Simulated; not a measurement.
TlBiTe2:

```
Bi Tl Te
1.0
     2.26333    1.30673    7.70588
    -2.26333    1.30673    7.70588
     0.00000   -2.61347    7.70588
Bi Tl Te
1 1 2
Direct
  0.50000 0.50000 0.50000
  0.00000 0.00000 0.00000
  0.25000 0.25000 0.25000
  0.75000 0.75000 0.75000
```

| Property | Result |
| --- | --- |
| Program | unnamed code |
| Task | single point |
| Functional | PBE |
| Potentials or basis | all-electron LAPW, scalar-relativistic |
| Cutoff | 177 eV (chosen from the basis error) |
| Basis error allowed | 0.001 eV/atom |
| k mesh | 7 × 7 × 7 |
| Occupations | fermi-dirac, width 0.05 eV |
| Spin | no spin polarisation |

On this cell: pressure 0.7 GPa; largest force 0.824 eV/Å; band gap on the k mesh 0.32 eV, direct.

The same run follows on a disturbed copy (atoms moved at random, drawn with an rms of 0.05 Å):

```xyz
4
Lattice="2.2633 1.3067 7.7059 -2.2633 1.3067 7.7059 0.0000 -2.6135 7.7059" Properties=species:S:1:pos:R:3 pbc="T T T"
Bi    0.0145    0.0210   11.6121
Tl    0.0351    0.0125   -0.0382
Te   -0.0020    0.0144    5.7810
Te    0.0080   -0.0022   17.3292
```

**Question.** What changes?

**Answer.** The energy moves by +5.8 meV/atom; pressure 0.7 GPa; largest force 0.896 eV/Å; band gap on the k mesh 0.32 eV, direct.

Forces in eV/Å, atoms in the order of the input:
```
Bi   0.008 -0.003 -0.325
Tl  -0.060 -0.002  0.217
Te   0.050 -0.025 -0.787
Te   0.002  0.030  0.895
```

Stress tensor (GPa, compression positive):
```
 1.08 -0.01  0.02
-0.01  1.08 -0.03
 0.02 -0.03  0.07
```

Caveats: spin-orbit coupling is left out, which as a rule narrows the gap of such compounds by several tenths of an eV; an odd mesh through Γ misses points on the zone boundary, where band edges often lie; the cell's inner coordinates are idealised or old, which leaves forces on the atoms.

Run times: of two timed runs behind this (PBE single point; inputs of 4 atoms), the shorter took 19 s of wall time and the longer 2.7 min, on 2 threads of Intel Xeon 6975P-C (Granite Rapids). Launch command: `dft run input.yaml --threads 2 --pin off --max-ram 6144MiB --backend cpu --events-out ev --progress --plain --runs-dir out`. The hosts were shared with other jobs. The program was a development build.
